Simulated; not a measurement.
Here is a calculation.

Contents of input.yaml:

```yaml
crystal:
  lattice:
    - [4.09707926, 0.0, 0.0]
    - [0.0, 4.09707926, 0.0]
    - [0.0, 0.0, 8.78583658]
  atoms:
    - { symbol: Te, position: [0.0, 0.5, 0.38058654] }
    - { symbol: Te, position: [0.5, 0.0, 0.61941346] }
    - { symbol: Sn, position: [0.5, 0.5, 0.0] }
    - { symbol: Sn, position: [0.0, 0.0, 0.0] }
    - { symbol: Zr, position: [0.0, 0.5, 0.73643463] }
    - { symbol: Zr, position: [0.5, 0.0, 0.26356537] }
hamiltonian:
  xc: lda
  pseudopotentials: { kind: paw }
kpoints:
  mp_grid: { grid: [7, 7, 3] }
scf:
  occupations: { method: fermi_dirac, width: 0.05 }
output:
  forces: true
  stress: true
  eigenvalues: true
relax:
  f_tol: 0.01
  max_steps: 40
  cell: { stress_tol: 0.05 }
```

Potentials or basis: built-in PAW.

The run is started by

```bash
$ dft run input.yaml --threads 2 --pin off --max-ram 5632MiB --backend cpu --events-out ev --progress --plain --runs-dir out
```

(1) Predict the band gap on the k mesh.

(2) Predict the relaxed cell.

## Answers

(1) 0.09 eV, indirect (least direct gap 0.38 eV).

(2) a = 4.012 Å, b = 4.012 Å, c = 8.619 Å, α = 90.00°, β = 90.00°, γ = 90.00°.

Caveat: odd divisions of the mesh miss points on the zone boundary, where band edges often lie, so the gap on the mesh can be too wide; the plane-wave basis is chosen anew once the cell has moved, so the energies of steps on either side of that aren't comparable; spin-orbit coupling is left out, which moves the levels of the heavy elements.

A run of the LDA cell relaxation behind this (6 atoms in its input) needed 43 s of wall time on 2 threads of Arm Neoverse V1, with a peak memory of 0.5 GiB. The host was shared, and the program was a development build.
